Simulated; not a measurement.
ReSe2 (P-1): the band gap by level of theory

All numbers come from a PAW code. The values are computed, spin-unpolarised, and not measurements.

Structure: ReSe2 (P-1) from a database structure, at its r2SCAN+rVV10 minimum. Space group P-1 (No. 2), triclinic; conventional cell a = 6.607 Å, b = 6.730 Å, c = 6.810 Å, α = 91.8°, β = 104.8°, γ = 118.9°, 21.01 Å³ an atom. Re has 6 Se at 2.43–2.64 Å and 2 Re at 2.84–2.87 Å; Re has 6 Se at 2.47–2.60 Å and 3 Re at 2.73–2.87 Å; Se has 3 Re at 2.47 Å; Se has 3 Re at 2.43–2.54 Å; Se has 3 Re at 2.49–2.64 Å; Se has 3 Re at 2.58–2.60 Å.

```cif
data_structure
_symmetry_space_group_name_H-M 'P 1'
_symmetry_Int_Tables_number 1
_cell_length_a 6.6068
_cell_length_b 6.7304
_cell_length_c 6.8105
_cell_angle_alpha 91.804
_cell_angle_beta 104.777
_cell_angle_gamma 118.869
_cell_volume 252.12
loop_
_atom_site_label
_atom_site_type_symbol
_atom_site_fract_x
_atom_site_fract_y
_atom_site_fract_z
_atom_site_occupancy
Re1 Re 0.06463 0.31570 0.49193 1
Re2 Re 0.93537 0.68430 0.50807 1
Re3 Re 0.48723 0.29148 0.49716 1
Re4 Re 0.51277 0.70852 0.50284 1
Se1 Se 0.24925 0.38258 0.21014 1
Se2 Se 0.75075 0.61742 0.78986 1
Se3 Se 0.72229 0.34014 0.24319 1
Se4 Se 0.27771 0.65986 0.75681 1
Se5 Se 0.22545 0.10891 0.72044 1
Se6 Se 0.77455 0.89109 0.27956 1
Se7 Se 0.75383 0.13554 0.69380 1
Se8 Se 0.24617 0.86446 0.30620 1
```

On this one geometry the levels give:
```json
{"level": "LDA", "k mesh": "6×4×4", "gap (eV)": "1.05", "kind": "indirect", "edges": "Γ–T (0.40) → Y", "least direct gap (eV)": "1.07"}
{"level": "PBE", "k mesh": "6×4×4", "gap (eV)": "1.08", "kind": "indirect", "edges": "Γ–T (0.40) → Y", "least direct gap (eV)": "1.11"}
{"level": "r2SCAN", "k mesh": "6×4×4", "gap (eV)": "1.20", "kind": "indirect", "edges": "Γ–T (0.40) → Y", "least direct gap (eV)": "1.23"}
{"level": "HSE06", "k mesh": "4×4×2", "gap (eV)": "1.63", "kind": "indirect", "edges": "Γ–T (0.40) → Y", "least direct gap (eV)": "1.69"}
{"level": "PBE0", "k mesh": "4×4×2", "gap (eV)": "2.28", "kind": "indirect", "edges": "Γ–T (0.40) → Y", "least direct gap (eV)": "2.33"}
```
PBE: smearing of 0.02 eV; the others have fixed occupations.
Wave cutoffs: 420 eV, 500 eV (r2SCAN).
Points off the special ones are mesh points or PBE's searched band edges, reused at the other levels. Set aside, since their points miss a band edge that the other levels read or their mesh is too coarse: LC-ωPBE.

With HSE06 the valence top lies at Γ–T (0.40 of the way from Γ) and the conduction bottom at Y, 1.63 eV higher; the smallest vertical gap, at Γ–T (0.40 of the way from Γ), is 1.69 eV.

r2SCAN covers 21 % of the step from PBE to HSE06, while HSE06 needs about 7 times r2SCAN's cost (on a coarser mesh). Direct and least gap lie within 0.04 eV at some levels, so the kind of gap isn't settled.

No spin-orbit coupling is included; it can move band edges with weight on the heavy atoms by tenths of an eV.

The meshes of the hybrids are coarse, so their gaps aren't converged to the digits shown.

Timing: 7 timed runs behind this (inputs of 12 atoms) took 30 s to 8.9 min of wall time each (median 1.9 min), on 4 threads of Arm Neoverse V1. Of these: LDA single point, 30 s; PBE band structure, 38 s; r2SCAN single point, 70 s; r2SCAN+rVV10 relaxation, 4.7 min; PBE0 single point, 8.9 min; HSE06 single point, 8.9 min. Launch command: `dft run input.yaml --threads 4 --pin off --max-ram 7372MiB --backend cpu --events-out ev --progress --plain --runs-dir out`. Each time covers all that its run computed. The hosts were shared, and the program was a development build.
